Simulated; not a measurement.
## What moves the field gradients of YVO₄?

Cell of run 1: a structure deposited in the COD, atoms as given.

```yaml
crystal:
  lattice:
    - [-3.56000, 3.56000, 3.14450]
    - [3.56000, -3.56000, 3.14450]
    - [3.56000, 3.56000, -3.14450]
  atoms:
    - { symbol: Y, position: [0.75000, 0.25000, 0.50000] }
    - { symbol: Y, position: [0.00000, 0.00000, 0.00000] }
    - { symbol: V, position: [0.50000, 0.50000, 0.00000] }
    - { symbol: V, position: [0.25000, 0.75000, 0.50000] }
    - { symbol: O, position: [0.51030, 0.32510, 0.18520] }
    - { symbol: O, position: [0.07510, 0.38990, 0.31480] }
    - { symbol: O, position: [0.13990, 0.32510, 0.81480] }
    - { symbol: O, position: [0.07510, 0.76030, 0.68520] }
    - { symbol: O, position: [0.23970, 0.92490, 0.31480] }
    - { symbol: O, position: [0.67490, 0.48970, 0.81480] }
    - { symbol: O, position: [0.61010, 0.92490, 0.68520] }
    - { symbol: O, position: [0.67490, 0.86010, 0.18520] }
```

Atoms are numbered from 1 in the order listed; like atoms form one site, named after its first atom.

Relaxed positions (PBE, cell held):

```
CELL_PARAMETERS angstrom
-3.56000 3.56000 3.14450
3.56000 -3.56000 3.14450
3.56000 3.56000 -3.14450
ATOMIC_POSITIONS crystal
Y 0.75000 0.25000 0.50000
Y 0.00000 0.00000 0.00000
V 0.50000 0.50000 0.00000
V 0.25000 0.75000 0.50000
O 0.51103 0.32594 0.18509
O 0.07594 0.39086 0.31491
O 0.14086 0.32594 0.81491
O 0.07594 0.76103 0.68509
O 0.23897 0.92406 0.31491
O 0.67406 0.48897 0.81491
O 0.60914 0.92406 0.68509
O 0.67406 0.85914 0.18509
```

All runs are DFT with the program (plane waves and PAW, scalar-relativistic unless spin–orbit coupling is named, Γ-centred meshes, Fermi–Dirac smearing where given) in this cell.

Run 1: PBE, gradients read without the response of the cores, atoms as given; 420 eV, 5×5×5 k-points, smearing 0.02 eV.
Run 2: PBE, gradients read without the response of the cores, atoms relaxed; 420 eV, 5×5×5 k-points, smearing 0.02 eV.
Run 3: r2SCAN, gradients read without the response of the cores, at the relaxed atoms; 500 eV, 5×5×5 k-points, smearing 0.02 eV.

| run | Y V_zz (η) | V V_zz (η) | O V_zz (η) |
| --- | --- | --- | --- |
| 1 | 4.72 (0.00) | -4.11 (0.00) | 1.90 (0.93) |
| 2 | 4.72 (0.00) | -4.01 (0.00) | 1.87 (0.98) |
| 3 | ? | ? | ? |

V_zz in 10²¹ V/m².

Problem. Estimate the row of run 3.

Solution. Y: 4.68 (0.00); V: -4.11 (0.00); O: 2.12 (0.72). It lies nearest to run 1, from whose tensors on these sites it differs by 0.24 at most (largest principal value of the difference, on O). Taken one at a time, the functional (r2SCAN with its higher cutoff) moves the tensors on these sites by up to 0.28 (largest principal value of the change, on O), the positions of the atoms (as given or relaxed) by 0.10 (V).

Without spin–orbit coupling (the program notes it for Y) the gradients can shift by some per cent, and by up to a factor of two, as the program warns. In run 3 the atoms aren't at the calculated equilibrium (largest force 0.35 eV/Å).

Cost: 3 timed runs behind this (inputs of 12 atoms) needed 9.3 to 21 s of wall time each, on one thread of Intel Xeon Platinum 8375C (Ice Lake). Launch command: `dft run input.yaml --threads 1 --pin off --max-ram 3072MiB --backend cpu --events-out ev --progress --plain --runs-dir out`. The hosts were shared with other jobs. The program was a development build.
